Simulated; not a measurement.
Method: DFT PBE, scalar-relativistic, plane waves, PAW. All cells share a 420 eV cutoff and Γ-centred k meshes spaced at most about 0.3 Å⁻¹ (about 0.25 or finer for metals, 2π included). No spin polarisation.

Temperature and zero-point effects are left out.

Problem. Which of these relaxed structures of ZrAs₂ is the lowest in energy?
A.

```cif
data_structure
_symmetry_space_group_name_H-M 'P6_3/mmc'
_symmetry_Int_Tables_number 194
_cell_length_a 4.9530
_cell_length_b 4.9530
_cell_length_c 5.4300
_cell_angle_alpha 90.000
_cell_angle_beta 90.000
_cell_angle_gamma 120.000
_cell_volume 115.36
loop_
_atom_site_label
_atom_site_type_symbol
_atom_site_symmetry_multiplicity
_atom_site_Wyckoff_symbol
_atom_site_fract_x
_atom_site_fract_y
_atom_site_fract_z
_atom_site_occupancy
Zr1 Zr 2 c 0.33333 0.66667 0.25000 1
As1 As 2 d 0.33333 0.66667 0.75000 1
As2 As 2 a 0.00000 0.00000 0.00000 1
```

B.

```cif
data_structure
_symmetry_space_group_name_H-M 'Fd-3m:1'
_symmetry_Int_Tables_number 227
_cell_length_a 7.7953
_cell_length_b 7.7953
_cell_length_c 7.7953
_cell_angle_alpha 90.000
_cell_angle_beta 90.000
_cell_angle_gamma 90.000
_cell_volume 473.69
loop_
_atom_site_label
_atom_site_type_symbol
_atom_site_symmetry_multiplicity
_atom_site_Wyckoff_symbol
_atom_site_fract_x
_atom_site_fract_y
_atom_site_fract_z
_atom_site_occupancy
Zr1 Zr 8 a 0.50000 0.00000 0.50000 1
As1 As 16 d 0.12500 0.62500 0.12500 1
```

C.

```cif
data_structure
_symmetry_space_group_name_H-M 'I4/mmm'
_symmetry_Int_Tables_number 139
_cell_length_a 3.5709
_cell_length_b 3.5709
_cell_length_c 8.7405
_cell_angle_alpha 90.000
_cell_angle_beta 90.000
_cell_angle_gamma 90.000
_cell_volume 111.45
loop_
_atom_site_label
_atom_site_type_symbol
_atom_site_symmetry_multiplicity
_atom_site_Wyckoff_symbol
_atom_site_fract_x
_atom_site_fract_y
_atom_site_fract_z
_atom_site_occupancy
Zr1 Zr 2 a 0.00000 0.00000 0.00000 1
As1 As 4 e 0.00000 0.00000 0.34181 1
```

Solution. C. The next of these, A, lies 212 meV/atom higher. Forms: C I4/mmm; A Ni2In type, P6_3/mmc; B cubic Laves (C15) type, Fd-3m. Counting As atoms around Zr (those within 1.25 times the shortest such distance or 1.15 times the sum of covalent radii, 1.27 where that leaves under three; a plus sign parts nearer from farther groups): C has Zr 10; A has Zr 5+6; B has Zr 12. All come from invented guesses. The lowest form computed isn't among them: it has space group Pnma (No. 62), 19.3 Å³/atom, is reached from a cell as deposited in COD and lies 123 meV/atom below the best shown.

Cells relaxed within their symmetry can be saddle points. Some types were kept out of the candidates beforehand, so the set may lack a known form.
